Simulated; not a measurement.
The system is La2O3.

```
La O
1.0
     3.93078    0.00000    0.00000
    -1.96539    3.40415    0.00000
     0.00000    0.00000    6.11195
La O
2 3
Direct
  0.33333 0.66667 0.24624
  0.66667 0.33333 0.75376
  0.00000 0.00000 0.00000
  0.33333 0.66667 0.64589
  0.66667 0.33333 0.35411
```

The cell is a database's computed one.

Base run:

* Program: an electronic-structure code
* Functional: r2SCAN
* Potentials or basis: all-electron LAPW, scalar-relativistic
* Cutoff: 259 eV (chosen from the basis error)
* Basis error allowed: 0.002 eV/atom
* k mesh: 8 × 8 × 5
* Occupations: fermi-dirac, width 0.05 eV
* Spin: no spin polarisation

Its results: band gap on the k mesh 4.30 eV, indirect (least direct gap 4.45 eV); pressure 0.6 GPa; largest force 0.043 eV/Å.

Q: The run is repeated on the same cell with these changes: functional from r2SCAN to LDA. What comes out?

A: Band gap on the k mesh 3.78 eV, indirect (least direct gap 3.92 eV); pressure -6.3 GPa; largest force 0.167 eV/Å.

r2SCAN gives the wider gap, since meta-GGAs in the generalised Kohn-Sham scheme recover part of the derivative discontinuity.

Caveats: spin-orbit coupling is left out, which moves the levels of the heavy elements.

A k mesh can miss the band edges.

Wall time of the runs with 5 atoms in the input: LDA band structure, 19 s; r2SCAN band structure, 24 s. They ran on 4 threads of AMD EPYC 7R43 (Zen 3). Launch command: `dft run input.yaml --threads 4 --pin off --max-ram 14336MiB --backend cpu --events-out ev --progress --plain --runs-dir out`. This isn't a like-for-like benchmark. The hosts were shared with other jobs. The program was a development build.
